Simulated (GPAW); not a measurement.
Runs of GPAW 26.7.0 on SbAs. It takes space group R3m (No. 160, trigonal). The conventional cell has a = 4.065 Å, b = 4.065 Å, c = 11.150 Å, α = 90.00°, β = 90.00°, γ = 120.00°. Around Sb (site symmetry 3m) lie 3 As at 2.73 Å. Around As (site symmetry 3m) lie 3 Sb at 2.73 Å. The cell is a database's computed one.

```tsv
task	level	potentials or basis	spin	cell	k mesh	smearing	optimizer	fmax	max steps	convergence	band path	gap on the mesh (eV)	pressure (GPa)	relaxed volume (Å³/atom)	largest force (eV/Å)
single point	PBE	GPAW PAW data sets (gpaw-data 1.2.1), pw	off	as given	8 × 8 × 8	gaussian 0.026 eV	-	-	-	-	-	none	1.0	-	0.16
relaxation of cell and atoms	PBEsol	PAW data sets generated in the run's folder for this functional, pw	off	relaxed	8 × 8 × 8	fermi-dirac 0.05 eV	LBFGS	0.05 eV/Å	40	density=1e-05 forces=0.0001	-	none	-0.1	24.96	0.01
band structure	PBE	GPAW PAW data sets (gpaw-data 1.2.1), pw	off	as given	8 × 8 × 8	fermi-dirac 0.05 eV	-	-	-	-	GLB1,BZGX,QFP1Z,LP	-	1.0	-	0.16
band structure	PBEsol	PAW data sets generated in the run's folder for this functional, pw	SOC, no magnetisation	as given	6 × 6 × 6	fermi-dirac 0.05 eV	-	-	-	-	GLB1,BZGX,QFP1Z,LP	-	-2.0	-	0.05
single point	PBE	GPAW PAW data sets (gpaw-data 1.2.1), pw	off	as given	8 × 8 × 8	gaussian 0.027 eV	-	-	-	-	-	none	1.0	-	0.16
band structure	PBE	GPAW PAW data sets (gpaw-data 1.2.1), pw	SOC, no magnetisation	as given	6 × 6 × 6	fermi-dirac 0.05 eV	-	-	-	-	GLB1,BZGX,QFP1Z,LP	-	(a)	-	0.11
band structure	RPBE	the program's PAW data sets (release 1.2.1) made for this functional, pw	off	as given	8 × 8 × 8	fermi-dirac 0.05 eV	-	-	-	-	GLB1,BZGX,QFP1Z,LP	-	2.5	-	0.20
relaxation of cell and atoms	PBE	GPAW PAW data sets (gpaw-data 1.2.1), pw	off	relaxed	8 × 8 × 8	fermi-dirac 0.05 eV	FIRE	0.02 eV/Å	40	density=1e-05 forces=0.0001	-	none	-0.1	(b)	0.01
band structure	PBEsol	PAW data sets generated in the run's folder for this functional, pw	off	as given	8 × 8 × 8	fermi-dirac 0.05 eV	-	-	-	-	GLB1,BZGX,QFP1Z,LP	-	(c)	-	0.10
relaxation of cell and atoms	r2SCAN+D3(BJ)	GPAW PAW data sets (gpaw-data 1.2.1), pw	off	relaxed	6 × 6 × 6	fermi-dirac 0.05 eV	FIRE	0.02 eV/Å	40	-	-	none	0.1	25.64	0.01
single point	PBE	GPAW PAW data sets (gpaw-data 1.2.1), pw	off	as given	8 × 8 × 8	gaussian 0.025 eV	-	-	-	-	-	none	1.0	-	0.16
single point	PBE	GPAW PAW data sets (gpaw-data 1.2.1), pw	off	as given	8 × 8 × 8	gaussian 0.011 eV	-	-	-	-	-	none	1.0	-	0.16
```

Alike in all rows: cutoff (eV) 600.

Fill in the values left out.

(a) 0.8; (b) 26.75; (c) -1.9.

Caveats: the real-space grid changes only in steps as the cell moves (some runs); spin-orbit coupling is left out, which moves the levels of the heavy elements (some runs); spin-orbit coupling was added after a scalar SCF, so levels and gaps hold it while energy, forces, pressure and moments don't (some runs); this program's spin-orbit splittings come out too wide for heavy elements (some runs); the PAW data sets were made with another functional, which shifts forces and pressure a little (some runs); pairwise dispersion overbinds metals, which lowers pressure and volume (some runs).

A k mesh can miss the band edges, and rows without SOC leave out spin-orbit coupling on As, Sb.

A gap of «none» marks a metal or a gap under the smearing width.

Wall time of the runs with 2 atoms in the input: PBE single point (4 runs), 34 s each; PBE band structure (2 runs), 50 to 73 s each; RPBE band structure, 65 s; PBEsol band structure (2 runs), 63 to 82 s each; PBEsol cell relaxation, 5.8 min; PBE cell relaxation, 12 min; r2SCAN+D3(BJ) cell relaxation, 27 min. They ran on one thread of Arm Neoverse V1 or Arm Neoverse V2. Each time covers all that its run computed. The hosts were shared with other jobs.
